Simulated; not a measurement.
Ga2AsP (R3m) from a database structure, relaxed with r2SCAN. Space group R3m (No. 160), trigonal; conventional cell a = 3.930 Å, c = 19.260 Å, 21.47 Å³ an atom. Around Ga lie 3 P at 2.39 Å and 1 As at 2.45 Å; around Ga lie 1 P at 2.36 Å and 3 As at 2.42 Å; around P lie 4 Ga at 2.36–2.39 Å; around As lie 4 Ga at 2.42–2.45 Å.

The axes x, y and z are those of this cell:
```
CELL_PARAMETERS angstrom
1.96493 1.13445 6.41996
-1.96493 1.13445 6.41996
0.00000 -2.26890 6.41996
ATOMIC_POSITIONS crystal
Ga 0.99761 0.99761 0.99761
Ga 0.50246 0.50246 0.50246
P 0.62505 0.62505 0.62505
As 0.12488 0.12488 0.12488
```

Unstrained: The PBE gap is direct at Γ: 0.996 eV. r2SCAN gives a direct gap of 1.464 eV at Γ. With HSE06 the gap is 1.862 eV and direct, at Γ. Meshes: PBE 8×8×8, r2SCAN 8×8×8, HSE06 6×6×6. Strains are changes of length per length. After each strain the atoms were relaxed again with r2SCAN within the symmetry that the strain leaves, so tilts or polar shifts that break it weren't tested; points keep the names that they have in the unstrained zone. Calculated for a static, non-magnetic cell.

**Question.** Apply isotropic -3.49 % on every length. How far does the gap move, against the unstrained cell?

**Answer.** PBE: the gap goes from 0.996 to 1.181 eV (+0.185 eV); it turns from direct (Γ) to indirect (Γ → (0.122, -0.440, -0.440)); with r2SCAN the top three valence levels at Γ, grouped 2+1 from the top over 108 meV, become 2+1 over 125 meV. r2SCAN: the gap goes from 1.464 to 1.459 eV (-0.005 eV); it turns from direct (Γ) to indirect (Γ → (0.122, -0.440, -0.440)). HSE06: the gap goes from 1.862 to 1.808 eV (-0.054 eV); it turns from direct (Γ) to indirect (Γ → (0.122, -0.440, -0.440)). The r2SCAN energy rises by 66.1 meV an atom.

**Question.** Estimate what uniaxial -5.48 % along z, other directions held does to the gap.

**Answer.** PBE: the gap goes from 0.996 to 0.612 eV (-0.384 eV); with r2SCAN the top three valence levels at Γ, grouped 2+1 from the top over 108 meV, become 1+2 over 371 meV. r2SCAN: the gap goes from 1.464 to 0.937 eV (-0.527 eV). HSE06: the gap goes from 1.862 to 1.364 eV (-0.498 eV). The r2SCAN energy rises by 36.4 meV an atom.

**Question.** Estimate what uniaxial -3.66 % along x, other directions held does to the gap.

**Answer.** PBE: the gap goes from 0.996 to 0.879 eV (-0.117 eV); it turns from direct (Γ) to indirect (Γ → F [(-1/2, 0, -1/2)]); with r2SCAN the top three valence levels at Γ, grouped 2+1 from the top over 108 meV, become 1+1+1 over 463 meV. r2SCAN: the gap goes from 1.464 to 1.222 eV (-0.242 eV); it turns from direct (Γ) to indirect (Γ → F [(-1/2, 0, -1/2)]). HSE06: the gap goes from 1.862 to 1.629 eV (-0.233 eV); it turns from direct (Γ) to indirect (Γ → F [(-1/2, -1/2, 0)]). The r2SCAN energy rises by 15.2 meV an atom.

**Question.** Apply uniaxial -4.81 % along y, other directions held. How far does the gap move, against the unstrained cell?

**Answer.** PBE: the gap goes from 0.996 to 0.632 eV (-0.364 eV); it turns from direct (Γ) to indirect (Γ → F [(1/2, 1/2, 0)]); the F points, equivalent before, split by 289 meV, and the conduction bottom lies at those like (1/2, 1/2, 0); with r2SCAN the top three valence levels at Γ, grouped 2+1 from the top over 108 meV, become 1+1+1 over 558 meV. r2SCAN: the gap goes from 1.464 to 0.959 eV (-0.505 eV); it turns from direct (Γ) to indirect (Γ → F [(1/2, 1/2, 0)]); the F points, equivalent before, split by 229 meV, and the conduction bottom lies at those like (1/2, 1/2, 0). HSE06: the gap goes from 1.862 to 1.383 eV (-0.479 eV); it turns from direct (Γ) to indirect (Γ → F [(1/2, 1/2, 0)]); the F points, equivalent before, split by 163 meV, and the conduction bottom lies at those like (1/2, 1/2, 0). The r2SCAN energy rises by 26.2 meV an atom.

The runs are scalar-relativistic, without spin-orbit coupling.

Where an edge lies off the special points, it is a point of the mesh or the k point where a search put PBE's edge or least direct gap, reused for the other functionals, whose own edges may lie a little apart.

Coordinates of k points refer to the reciprocal vectors of the primitive cell of the runs.

The splittings at Γ are without spin-orbit coupling, which regroups them where it is of like size or larger.

Wall times with 4 atoms in the input: PBE single point (5 runs), 1.6 to 3.4 s each; r2SCAN single point (5 runs), 2.8 to 7.3 s each; HSE06 single point (5 runs), 83 s to 2.1 min each. They ran on 4 threads of AMD EPYC 9R45 (Zen 5). Launch command: `dft run input.yaml --threads 4 --pin off --max-ram 4608MiB --backend cpu --events-out ev --progress --plain --runs-dir out`. This isn't a like-for-like benchmark. The hosts were shared with other jobs. The program was a development build.
